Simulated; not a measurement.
BiAu: what changed settings do

The reference input for the program (plane-wave DFT with PAW):

```yaml
crystal:
  lattice:
    - [2.2231616056, -2.200952, 0.0]
    - [2.2231616056, 2.200952, 0.0]
    - [-0.1656758554, 0.0, 5.703555962]
  atoms:
    - { symbol: Bi, position: [0.0, 0.0, 0.5] }
    - { symbol: Au, position: [0.0, 0.0, 0.0] }
basis:
  ecutwfc: 420
kpoints:
  mp_grid: { grid: [6, 6, 4] }
hamiltonian:
  xc: pbe
scf:
  occupations: { method: gaussian, width: 0.1 }
output:
  forces: true
  stress: true
  eigenvalues: true
```

Command:

```bash
dft run input.yaml --threads 1 --pin off --max-ram 1331MiB --backend cpu --events-out ev --progress --plain --runs-dir out
```

The run converges in 6 SCF iterations on 47 irreducible k-points: pressure 0.52 GPa, no gap.

These settings were drawn at random to show what each does; none of the numbers is a converged property of the crystal. Each trial's input is given as a difference from the reference's; energies are extrapolated to zero smearing where there is one, and pressure is positive in compression.

Question: Trial 1:

```diff
 kpoints:
-  mp_grid: { grid: [6, 6, 4] }
+  mp_grid: { kspacing: 0.49 }
 scf:
+  n_extra_bands: 20
```

What happens?

Answer: The run converges in 8 SCF iterations on 24 irreducible k-points: energy 35.5 meV per atom above the reference, pressure -0.47 GPa, no gap.

Question: Trial 2:

```diff
-basis:
-  ecutwfc: 420
+basis: {}
 kpoints:
-  mp_grid: { grid: [6, 6, 4] }
+  mp_grid: { grid: [2, 2, 1] }
+  band_path: { path: [[0, 0, 0], [0.5, 0, 0], [0.5, 0.5, 0.5]], npoints: 8 }
 scf:
+  algorithm: density_mixing
+  convergence: { dr2_threshold: "1e-5 eV" }
+  max_iter: 55
```

What happens?

Answer: The run converges in 6 SCF iterations on 3 irreducible k-points: energy 106 meV per atom above the reference, pressure 2.88 GPa, no gap. It warns that the SCF threshold is loose for the forces; that the SCF threshold is loose for the stress.

Question: Trial 3:

```diff
 basis:
-  ecutwfc: 420
+  ecutwfc: "15 Ha"
 hamiltonian:
+  hubbard: { sites: [{ species: Au, l: d, u_eff: 7.7 }] }
 scf:
-  occupations: { method: gaussian, width: 0.1 }
+  occupations: { method: fermi_dirac, width: "0.02 Ry" }
```

What happens?

Answer: The run converges in 9 SCF iterations on 47 irreducible k-points: pressure 2.50 GPa, no gap. It warns that the cutoff lies under the recommended one, 420 eV for these potentials; that the count of filled bands differs between k-points. Under a U the state reached may not be the lowest.

Question: Trial 4:

```diff
 basis:
+  precision: f64
 hamiltonian:
+  pseudopotentials: { kind: nc, frozen_core: stored }
 scf:
-  occupations: { method: gaussian, width: 0.1 }
+  occupations: { method: cold }
+  max_iter: 65
```

What does the program give?

Answer: The program refuses the input:

```text
Error: inconsistent input (hamiltonian.pseudopotentials.frozen_core, hamiltonian.pseudopotentials.kind): the key says how the frozen core of a PAW file is taken — remove the key, or set kind: paw or paw_fr
```

Next try, with these keys changed back:

```diff
 hamiltonian:
-  pseudopotentials: { kind: nc, frozen_core: stored }
```

The run converges in 6 SCF iterations on 47 irreducible k-points: energy 0.02 meV per atom above the reference, pressure 0.51 GPa, no gap.

Question: Trial 5:

```diff
 basis:
+  ecutrho_ratio: 3
 kpoints:
-  mp_grid: { grid: [6, 6, 4] }
+  mp_grid: { grid: [4, 4, 2], shift: [0.5, 0.5, 0.5] }
 hamiltonian:
+  dispersion: d3bj
```

What does the program give?

Answer: The run converges in 6 SCF iterations on 10 irreducible k-points: pressure -3.68 GPa, no gap. It warns that the density cutoff lies under the recommended one.

Question: Trial 6:

```diff
 basis:
-  ecutwfc: 420
+  ecutwfc: "15 Ha"
 hamiltonian:
+  hubbard: { sites: [{ species: Au, l: d, u_eff: 8.5 }] }
```

How does this run end?

Answer: The run converges in 8 SCF iterations on 47 irreducible k-points: pressure 2.52 GPa, no gap. It warns that the cutoff lies under the recommended one, 420 eV for these potentials; that the count of filled bands differs between k-points.

Question: Trial 7 (volume scaled):

```diff
 crystal:
   lattice:
-    - [2.2231616056, -2.200952, 0.0]
-    - [2.2231616056, 2.200952, 0.0]
-    - [-0.1656758554, 0.0, 5.703555962]
+    - [2.3156016374, -2.2924685467, 0.0]
+    - [2.3156016374, 2.2924685467, 0.0]
+    - [-0.1725647299, 0.0, 5.9407123131]
 kpoints:
-  mp_grid: { grid: [6, 6, 4] }
+  mp_grid: { kspacing: 0.87 }
 hamiltonian:
-  xc: pbe
+  xc: revpbe
+  hubbard:
+    sites: [{ species: Au, l: d, u_eff: 2.6 }]
+    projectors: ortho-atomic
 scf:
+  max_iter: 80
+  convergence: { dr2_threshold: "1e-6 eV" }
```

What happens?

Answer: The run converges in 10 SCF iterations on 8 irreducible k-points: pressure -1.75 GPa, no gap. It warns that the count of filled bands differs between k-points; that the SCF threshold is loose for the forces; that the SCF threshold is loose for the stress.

Question: Trial 8:

```diff
 basis:
-  ecutwfc: 420
+  ecutwfc: 290
+  precision: f64
 scf:
-  occupations: { method: gaussian, width: 0.1 }
+  occupations: { method: methfessel_paxton, width: 0.019 }
```

What does the program give?

Answer: The run converges in 7 SCF iterations on 47 irreducible k-points: energy 172 meV per atom above the reference, pressure 0.64 GPa, no gap. It warns that the cutoff lies under the recommended one, 420 eV for these potentials.

Wall times with 2 atoms in the input, where recorded: PBE+D3(BJ) single point, 2.6 s; revPBE+U single point, 3.2 s; PBE single point (5 runs), 2.9 to 5.8 s each; PBE+U single point (2 runs), 12 s each. They ran on one thread (processor not recorded). Each time covers all that its run computed. The program was a development build.
